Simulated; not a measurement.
## Two runs on TiPt

The cell is the one relaxed in the Materials Project (mp-11552); entries there can be hypothetical. The listed cell was then made from it by scaling, straining or moving an atom.

First run: DFT, PBE, all-electron LAPW, scalar-relativistic.

Command: `dft run input.yaml --threads 1 --pin off --max-ram 2048MiB --backend cpu --events-out ev --progress --plain --runs-dir out` The run took 34 s on 1 thread of Intel(R) Xeon(R) 6975P-C (Granite Rapids), with other jobs on the host, peak memory 0.43 GiB.

```yaml
crystal:
  lattice:
    - [3.1471886123, 0.0, 0.0]
    - [0.0, 3.1471886123, 0.0]
    - [0.0, 0.0, 3.1471886123]
  atoms:
    - { symbol: Ti, position: [0.5, 0.5, 0.5] }
    - { symbol: Pt, position: [0.0, 0.0, 0.0] }
kpoints:
  mp_grid: { grid: [10, 10, 10] }
scf:
  occupations: { method: fermi_dirac, width: 0.05 }
hamiltonian:
  xc: pbe
  pseudopotentials: { kind: all_electron, lapw: { basis_error: 0.001 } }
output:
  forces: true
  stress: true
relax:
  f_tol: 0.005
  max_steps: 80
  cell: {}
```

Result: converged; relaxed volume 16.085 Å³/atom; 35 SCF iterations in all.

No spin–orbit coupling, which matters for the heavy atoms here.

The input is then changed:

```diff
@@ -10,8 +10,9 @@
   mp_grid: { grid: [10, 10, 10] }
 scf:
-  occupations: { method: fermi_dirac, width: 0.05 }
+  occupations: { method: cold, width: 0.005 }
 hamiltonian:
   xc: pbe
   pseudopotentials: { kind: all_electron, lapw: { basis_error: 0.001 } }
+  hubbard: { sites: [{ species: Pt, l: d, u_eff: 3.0 }], double_counting: fll }
 output:
   forces: true
```

Question: What does the second run give?

Answer: It converged; relaxed volume 16.270 Å³/atom; 35 SCF iterations in all.

The results part of its log:

```
basis re-selected at this cell: Δ(F+E_penalty+E_count) = +6.052e-7 eV, ΔP = +0.001 GPa vs the last step (what re-selecting the basis moved, after the strain that the cell walked since its last selection, with what the two solves' SCF thresholds leave and, on support functions, any second-order correction that the steps lacked; it is no measure of the basis error at this ecutwfc). This SCF's stress stands 7.83e-3 GPa from its target on what of the cell is left free (relax.cell.stress_tol is 5.00e-2 GPa) and its largest allowed force component is 7.89e-31 eV/Å (relax.f_tol is 5.00e-3 eV/Å): within both
SCF converged after 2 iterations
Stability not checked: this state was not tested for a lower state beside it, because cold or Methfessel-Paxton smearing, or corrected tetrahedra, fill the levels in a way that the test cannot read (fill_not_monotonic; see scf.lower_state_search)
Free energy (F): -524190.899209 eV
Harris-Foulkes:  -524190.899209 eV  (|F-HF|=1.75e-8)
Internal energy: -524190.899162 eV  (E = F + TS)
E sigma→0 (E₀):  -524190.899194 eV
Entropy (-TS):   -0.000047 eV (-0.023 meV/atom)
Fermi energy:    20.822560 eV
--- Per-component energies (eV) ---
  E_band       = -3709.818472
  E_kinetic    = 592350.085088
  E_xc         = -10842.376214
  E_hubbard    = 1.227197  (on-site DFT+U / exact-exchange correction)
  E_vhub       = -11.195108  (the Hubbard potential's part of the band-sum identity)
  E_electrostatic = -1105699.835233  (all electrons and nuclei)
  E_smearing   = -0.000047  (= −TS)
  E_closure    = -0.000000  (closes the sum)
  E_atoms      = -524177.838881  (free atoms, spherical and without spin; not in F)
  Σ components = -524190.899209   (vs F -524190.899209, Δ=0.00e0)
  Basis errors (estimates in eV, not in F): energy 2.3e-4 per atom: plane waves 1.8e-4 (9.8e-5 summed), levels above the bands 0.0e0, relativity 4.1e-8, radial functions 4.5e-5, core shells 6.0e-7; eigenvalues (radial functions only) 1.0e-6; not estimated: angular momenta, meshes, grids; target (lapw.basis_error) 1.0e-3; muffin-tin radii Ti 1.296 Å, Pt 1.386 Å
--- Forces (eV/Å), atoms counted from 1 ---
  atom   1  Ti    -0.00000000    -0.00000000     0.00000000
  atom   2  Pt    -0.00000000    -0.00000000    -0.00000000
  max |Σ_I F_I| component: 2.37e-30 eV/Å
--- Stress (GPa, compression-positive) ---
       -0.007834       0.000000      -0.000000
        0.000000      -0.007834      -0.000000
       -0.000000      -0.000000      -0.007834
  P = ⅓ Tr σ = -0.0078 GPa (-0.078 kbar)
Occupation matrices written to <dir>
--- Relaxed structure (4 steps of the walk, 3 accepted, 1 SCFs on fresh bases) ---
  F+E_penalty+E_count = -524190.89920916 eV   max|allowed force component| = 7.889e-31 eV/Å   (the final SCF, on the basis selected at the relaxed cell)
  cell:  # Å, volume = 32.5399 Å³
    - [3.1925581176232343, 4.975319023000359e-34, -2.407412430484045e-34]
    - [4.975319023000359e-34, 3.1925581176232343, -6.419766481290786e-35]
    - [-3.6913657267422018e-34, -6.419766481290786e-35, 3.1925581176232343]
  atoms:
    - { symbol: Ti, position: [0.5, 0.5, 0.5] }
    - { symbol: Pt, position: [-3.65755965210328e-99, -1.4493946822029646e-49, 4.5719495651291e-100] }
```
